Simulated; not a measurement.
Write the native input for the program that does the following.

```
Task                : single point
Functional          : PBE
Potentials or basis : built-in PAW
Cutoff              : 420 eV (not typed: the program's choice for these potentials)
k mesh              : 5 × 5 × 7
Occupations         : gaussian, width 0.015 eV
Spin                : no spin polarisation
```

Crystal: WO3.

```
W O
1.0
     5.30310    0.00000    0.00000
     0.00000    5.30310    0.00000
     0.00000    0.00000    3.93480
W O
2 6
Direct
  0.00000 0.50000 0.06640
  0.50000 0.00000 0.93360
  0.00000 0.50000 0.50600
  0.50000 0.00000 0.49400
  0.25000 0.25000 0.00000
  0.75000 0.25000 0.00000
  0.75000 0.75000 0.00000
  0.25000 0.75000 0.00000
```

One way to write it, as run:

input.yaml

```yaml
crystal:
  lattice:
    - [5.3031, 0.0, 0.0]
    - [0.0, 5.3031, 0.0]
    - [0.0, 0.0, 3.9348]
  atoms:
    - { symbol: W, position: [0.0, 0.5, 0.0664] }
    - { symbol: W, position: [0.5, 0.0, 0.9336] }
    - { symbol: O, position: [0.0, 0.5, 0.506] }
    - { symbol: O, position: [0.5, 0.0, 0.494] }
    - { symbol: O, position: [0.25, 0.25, 0.0] }
    - { symbol: O, position: [0.75, 0.25, 0.0] }
    - { symbol: O, position: [0.75, 0.75, 0.0] }
    - { symbol: O, position: [0.25, 0.75, 0.0] }
hamiltonian:
  xc: pbe
  pseudopotentials: { kind: paw }
kpoints:
  mp_grid: { grid: [5, 5, 7] }
scf:
  occupations: { method: gaussian, width: 0.015 }
output:
  forces: true
  stress: true
  eigenvalues: true
```

Potentials or basis: built-in PAW.

Command:

```sh
$ dft run input.yaml --threads 4 --pin off --max-ram 11264MiB --backend cpu --events-out ev --progress --plain --runs-dir out
```

Results of the run:

The pressure is 7.6 GPa, the largest force is 1.060 eV/Å and the band gap on the k mesh is 0.65 eV, indirect (least direct gap 0.66 eV).

Caveat: odd divisions of the mesh miss points on the zone boundary, where band edges often lie, so the gap on the mesh can be too wide; the pressure holds a Pulay correction of +0.6 GPa for the finite cutoff; spin-orbit coupling is left out, which moves the levels of the heavy elements; the cell was measured hot, at 1200 K; forces of over 1 eV/Å show positions far from the minimum, so gaps and moduli don't describe the material at rest.

It took 1.8 s on 4 threads of Arm Neoverse V1, on a shared host, peak memory 0.45 GiB.
